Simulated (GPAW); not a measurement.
# SmS (Fm-3m) in GPAW: a series of runs, part 2 of 2

GPAW 26.7.0. Earlier steps stand in the parts before.

## (3) Band structure, PBE, collinear spin, ferromagnetic start, spin-orbit coupling

run.py

```python
import numpy as np
from ase import Atoms
from ase.dft.bandgap import bandgap
from ase.io import write
from ase.units import GPa
from gpaw import GPAW, PW
from gpaw.spinorbit import soc_eigenstates

atoms = Atoms(['Sm', 'S'],
              cell=[[0.0, 2.94, 2.94],
                    [2.94, 0.0, 2.94],
                    [2.94, 2.94, 0.0]],
              scaled_positions=[[0.5, 0.5, 0.5],
                                [0.0, 0.0, 0.0]],
              pbc=True)
atoms.set_initial_magnetic_moments([5.0, 0.0])

calc = GPAW(mode=PW(800),
            xc='PBE',
            kpts={'size': (6, 6, 6), 'gamma': True},
            occupations={'name': 'fermi-dirac', 'width': 0.05},
            nbands=24,
            convergence={'density': 1e-05, 'energy': 1e-05},
            maxiter=150,
            txt='gpaw.txt')
atoms.calc = calc
energy = atoms.get_potential_energy()
forces = atoms.get_forces()
stress = atoms.get_stress()
calc.write('gs.gpw')
write('result.traj', atoms)
print(f'Energy: {energy:.6f} eV')
print('Forces (eV/A):')
print(forces.round(4))
print('Stress (GPa):', (stress / GPa).round(3))
print('Moments:', calc.get_magnetic_moments().round(3))
print('Fermi level:', round(calc.get_fermi_level(), 4), 'eV')
print(f'Gap: {bandgap(calc)[0]:.4f} eV, direct: {bandgap(calc, direct=True)[0]:.4f} eV')

path = atoms.cell.bandpath('GXWKGLUWLK,UX', npoints=80, eps=1e-4)
bs_calc = calc.fixed_density(kpts=path, symmetry='off', nbands=37,
                             convergence={'bands': 'CBM+6.0', 'eigenstates': 1e-6}, txt='bands.txt')
bs = bs_calc.band_structure()
bs.write('bs.json')
print(f'Gap on the path: {bandgap(bs_calc)[0]:.4f} eV')

soc = soc_eigenstates(bs_calc, theta=90, phi=0)
np.savetxt('soc_bands.dat', soc.eigenvalues(), fmt='%.4f')
mesh = soc_eigenstates('gs.gpw', theta=90, phi=0)
np.savetxt('soc_mesh.dat', mesh.eigenvalues(), fmt='%.4f')
print('Fermi level with spin-orbit coupling:', round(mesh.fermi_level, 4), 'eV')
```

Potentials or basis: GPAW PAW data sets (gpaw-data 1.2.1), pw.

Run with:

```bash
$ OMP_NUM_THREADS=1 python run.py
```

gpaw.txt:

```text
__  _  _
 | _ |_)|_||  |
 |__||  | ||/\| - 26.7.0

Input parameters:
  mode=PW(ecut=800.0),
  convergence={'density': 1e-05, 'energy': 1e-05},
  kpts=MonkhorstPack(size=(6, 6, 6), gamma=True),
  maxiter=150,
  nbands=24,
  occupations=Occupations(name='fermi-dirac', width=0.05),
  xc=XC(name='PBE')

Diagonalizing LCAO Hamiltonian
Converting LCAO to pw mode

                Sm

       S

Atoms  # Å, Bohr magnetons
|   | symbol |        x |        y |        z |    initial magnetic moments |
|---|--------|----------|----------|----------|-----------------------------|
| 0 |     Sm | 2.940000 | 2.940000 | 2.940000 | ( 0.0000,  0.0000,  5.0000) |
| 1 |      S | 0.000000 | 0.000000 | 0.000000 | ( 0.0000,  0.0000,  0.0000) |

Unit cell  # Å
| periodic |        x |        y |        z |  lengths |    angles |
|----------|----------|----------|----------|----------|-----------|
|      yes | 0.000000 | 2.940000 | 2.940000 | 4.157788 | 60.000000 |
|      yes | 2.940000 | 0.000000 | 2.940000 | 4.157788 | 60.000000 |
|      yes | 2.940000 | 2.940000 | 0.000000 | 4.157788 | 60.000000 |

Number of symmetries: 48
Symmetry operations  # r_c * U_cc + t_c -> r_c
|    | kind |            matrix            |
|----|------|------------------------------|
|  0 |  σ   |  1, 0, 0,  1, 0,-1,  1,-1, 0 |
|  1 |  C2  |  1, 0, 0,  1,-1, 0,  1, 0,-1 |
|  2 |  E   |  1, 0, 0,  0, 1, 0,  0, 0, 1 |
|  3 |  σ   |  1, 0, 0,  0, 0, 1,  0, 1, 0 |
|  4 |  C4  |  1, 0,-1,  1, 0, 0,  1,-1, 0 |
|  5 |  S6  |  1, 0,-1,  1,-1, 0,  1, 0, 0 |
|  6 |  σ   |  1, 0,-1,  0, 1,-1,  0, 0,-1 |
|  7 |  C3  |  1, 0,-1,  0, 0,-1,  0, 1,-1 |
|  8 |  S6  |  1,-1, 0,  1, 0, 0,  1, 0,-1 |
|  9 |  C4  |  1,-1, 0,  1, 0,-1,  1, 0, 0 |
| 10 |  C3  |  1,-1, 0,  0,-1, 1,  0,-1, 0 |
| 11 |  σ   |  1,-1, 0,  0,-1, 0,  0,-1, 1 |
| 12 |  σ   |  0, 1, 0,  1, 0, 0,  0, 0, 1 |
| 13 |  C4  |  0, 1, 0,  0, 1,-1, -1, 1, 0 |
| 14 |  C3  |  0, 1, 0,  0, 0, 1,  1, 0, 0 |
| 15 |  S6  |  0, 1, 0, -1, 1, 0,  0, 1,-1 |
| 16 |  C2  |  0, 1,-1,  1, 0,-1,  0, 0,-1 |
| 17 |  σ   |  0, 1,-1,  0, 1, 0, -1, 1, 0 |
| 18 |  S4  |  0, 1,-1,  0, 0,-1,  1, 0,-1 |
| 19 |  C4  |  0, 1,-1, -1, 1, 0,  0, 1, 0 |
| 20 |  C3  |  0, 0, 1,  1, 0, 0,  0, 1, 0 |
| 21 |  σ   |  0, 0, 1,  0, 1, 0,  1, 0, 0 |
[... 140 lines left out ...]
  Backstep threshold: 4.0
  History deletion threshold: 6.0
  Fourier metric: weight=20.0, sigma=0.015

occupation numbers:
  Fermi-Dirac:
    width: 0.0500  # eV

poisson solver:
  ecut: 6400.0  # eV

xc functional:
  name: PBE with 2 nearest neighbor stencil

convergence criteria:
- Maximum integral of absolute [dens]ity change: 1e-05 electrons / valence electron
- Maximum [total energy] change in last 3 cyles: 1e-05 eV / valence electron
- Maximum integral of absolute [eigenst]ate change: 4e-08 eV^2 / valence electron
maximum number of iterations: 150

SCF iterations
|iter     | |      energy | eigst |  dens |  magmom |
|---------|-|-------------|-------|-------|---------|
|iter:   1| |  -19.035412 | -0.06 |       |  +5.0078|
|iter:   2| |  -16.447396 | -1.04 | -0.57 |  +4.9441|
|iter:   3| |  -16.344812 | -2.23 | -1.06 |  +4.9855|
|iter:   4| |  -16.450914 | -1.70 | -1.10 |  +5.2326|
|iter:   5| |  -16.585601 | -2.68 | -1.08 |  +5.4923|
|iter:   6| |  -16.430060 | -2.16 | -1.17 |  +5.6593|
|iter:   7| |  -16.423767 | -2.18 | -1.50 |  +5.8794|
|iter:   8| |  -16.417973 | -3.78 | -1.73 |  +5.9253|
|iter:   9| |  -16.414220 | -3.57 | -1.96 |  +5.9544|
|iter:  10| |  -16.414304 | -5.05 | -2.68 |  +5.9527|
|iter:  11| |  -16.414419c| -5.58 | -2.95 |  +5.9509|
|iter:  12| |  -16.414428c| -7.08 | -4.01 |  +5.9508|
|iter:  13| |  -16.414426c| -7.62c| -4.56 |  +5.9506|
|iter:  14| |  -16.414426c| -8.36c| -5.30c|  +5.9506|

Converged in 14 steps
Energy contributions relative to reference atoms: (reference = -294595.389615)

Energy contributions:
  Kinetic:           1.745885
  Coulomb:          -2.964851
  Zero:              0.449576
  External:          0.000000
  Xc:              -15.593261
  Entropy:          -0.103549
  Spinorbit:         0.000000
  ----------------------------
  Free energy:     -16.466200
  Extrapolated:    -16.414426

dipole moment: (-18.831632, -18.831632, -18.831632)  # |e|*Ang

Total magnetic moment: (0.000000, 0.000000, 5.950581)

Local magnetic moments
|        x |        y |         z |
|----------|----------|-----------|
| 0.000000 | 0.000000 |  5.537291 |  # Sm   0
| 0.000000 | 0.000000 | -0.065749 |  # S    1

Fermi level: 8.634
Eigenvalues  # (at kpt = [0.000, 0.000, 0.000])
| band index |      eig [eV] | occ [0-1] |      eig [eV] | occ [0-1] |
|------------|---------------|-----------|---------------|-----------|
|          0 |       -31.350 |     1.000 |       -28.722 |     1.000 |
|        ... |               |           |               |           |
|          2 |       -10.887 |     1.000 |        -8.899 |     1.000 |
|          3 |       -10.887 |     1.000 |        -8.899 |     1.000 |
|          4 |        -4.947 |     1.000 |        -4.935 |     1.000 |
|          5 |         5.831 |     1.000 |         5.981 |     1.000 |
|          6 |         5.831 |     1.000 |         5.981 |     1.000 |
|          7 |         5.831 |     1.000 |         5.981 |     1.000 |
[... 8 lines left out ...]
|         16 |         9.591 |     0.000 |        12.538 |     0.000 |
|         17 |         9.591 |     0.000 |        12.538 |     0.000 |
|        ... |               |           |               |           |
|         23 |        21.528 |     0.000 |        22.195 |     0.000 |

No gap
No difference between direct/indirect transitions

Forces  # eV/Ang
|       x |        y |        z |
|---------|----------|----------|
| 0.00000 | -0.00000 | -0.00000 |  # Sm   0
| 0.00000 |  0.00000 |  0.00000 |  # S    1

Stress tensor  # eV/Ang^3
|        x |        y |        z |
|----------|----------|----------|
| 0.009212 | 0.000000 | 0.000000 |
| 0.000000 | 0.009212 | 0.000000 |
| 0.000000 | 0.000000 | 0.009212 |

# Writing to gs.gpw (mode='')
```

Wall time 80 s (1 thread of AMD EPYC 9R45 (Zen 5), shared host); peak memory 0.66 GiB.

Results:

* Free energy: -16.4662 eV
* Pressure: -1.5 GPa
* Band gap along the path: none (metal or under the smearing width)
* Net moment: 5.95 μB per cell
* Site moments: Sm +5.54; S -0.07 μB

Levels at the corners of the path, in eV from the Fermi level:
```
point  band 19  band 20  band 21  band 22  band 23  band 24  band 25  band 26
    Γ    -0.15    -0.06     0.16     0.19     0.37     0.83     0.86     0.90
    X    -0.42    -0.34    -0.28    -0.12     0.00     0.07     0.09     3.00
    W    -0.33    -0.28    -0.21     0.01     0.01     1.80     1.85     1.98
    K    -0.34    -0.27    -0.15    -0.02     0.01     0.72     0.92     3.19
    Γ    -0.15    -0.06     0.16     0.19     0.37     0.83     0.86     0.90
    L    -0.36    -0.24    -0.16    -0.05     0.02     2.61     3.02     3.19
    U    -0.34    -0.27    -0.15    -0.02     0.01     0.72     0.92     3.19
    W    -0.33    -0.28    -0.21     0.01     0.01     1.80     1.85     1.98
    L    -0.36    -0.24    -0.16    -0.05     0.02     2.61     3.02     3.19
    K    -0.34    -0.27    -0.15    -0.02     0.01     0.72     0.92     3.19
    U    -0.34    -0.27    -0.15    -0.02     0.01     0.72     0.92     3.19
    X    -0.42    -0.34    -0.28    -0.12     0.00     0.07     0.09     3.00
```

Caveat: one-centre terms of the f shell are cut off; the magnetic or orbital state may not be the lowest; spin-orbit coupling was added after a scalar SCF, so levels and gaps hold it while energy, forces, pressure and moments don't; this program's spin-orbit splittings come out too wide for heavy elements; without U or exact exchange the f levels are misplaced, which can close gaps and shift moments and volumes. The state reached can hang on the start; a lower one may exist.
